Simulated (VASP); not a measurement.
Wanted: the native input for a VASP 6.6.1 run.

```yaml
Task: core levels
Functional: PBEsol
Potentials_or_basis: VASP PAW PBE potentials, release 64 (Ca_sv, Ti_sv, O)
Cutoff: 520 eV
k_mesh: 4 × 3 × 4
Occupations: fermi-dirac, width 0.02 eV
Spin: no spin polarisation
Further_INCAR_settings: ALGO = Normal; EDIFF = 1e-07
```

The structure of CaTiO3 (Perovskite) lies in POSCAR:

```
CaTiO3
1.0
    5.4400000000      0.0000000000      0.0000000000
    0.0000000000      7.6390000000      0.0000000000
    0.0000000000      0.0000000000      5.3800000000
Ca Ti O
4 4 12
Direct
    0.0356000000      0.2500000000      0.0064800000
    0.9644000000      0.7500000000      0.9935200000
    0.4644000000      0.7500000000      0.5064800000
    0.5356000000      0.2500000000      0.4935200000
    0.5000000000      0.0000000000      0.0000000000
    0.5000000000      0.5000000000      0.0000000000
    0.0000000000      0.0000000000      0.5000000000
    0.0000000000      0.5000000000      0.5000000000
    0.9839000000      0.2500000000      0.5711000000
    0.0161000000      0.7500000000      0.4289000000
    0.5161000000      0.7500000000      0.0711000000
    0.4839000000      0.2500000000      0.9289000000
    0.2888000000      0.0373000000      0.2897000000
    0.7112000000      0.5373000000      0.7103000000
    0.2112000000      0.9627000000      0.7897000000
    0.7888000000      0.4627000000      0.2103000000
    0.7112000000      0.9627000000      0.7103000000
    0.2888000000      0.4627000000      0.2897000000
    0.7888000000      0.0373000000      0.2103000000
    0.2112000000      0.5373000000      0.7897000000
```

These files were run (other wordings do the same):

INCAR

```
SYSTEM = CaTiO3
PREC = Accurate ; ENCUT = 520
EDIFF = 1E-7 ; ISMEAR = -1
SIGMA = 0.02 ; LREAL = .False.
LASPH = .True. ; NELM = 80
ALGO = Normal ; ISIF = 2
LWAVE = .False. ; LCHARG = .False.
GGA = PS ; ICORELEVEL = 1
```

KPOINTS

```
regular mesh
0
Gamma
  4 3 4
  0 0 0
```

Potentials or basis: VASP PAW PBE potentials, release 64 (Ca_sv, Ti_sv, O).

Run with:

```sh
$ cat potpaw_PBE.64/Ca_sv/POTCAR potpaw_PBE.64/Ti_sv/POTCAR potpaw_PBE.64/O/POTCAR > POTCAR
$ mpirun -np 1 vasp_std > vasp.out
```

It gave:

```yaml
Pressure: -1.7 GPa
Largest_force: 0.122 eV/Å
Band_gap_on_the_k_mesh: 2.37 eV, direct
```

Caveat: the PAW data sets were made with another functional, which shifts forces and pressure a little; an odd mesh through Γ misses points on the zone boundary, where band edges often lie.

Run time: 17 min on 1 thread of Intel(R) Xeon(R) Platinum 8488C (Sapphire Rapids) (shared host), peak memory 0.47 GiB.
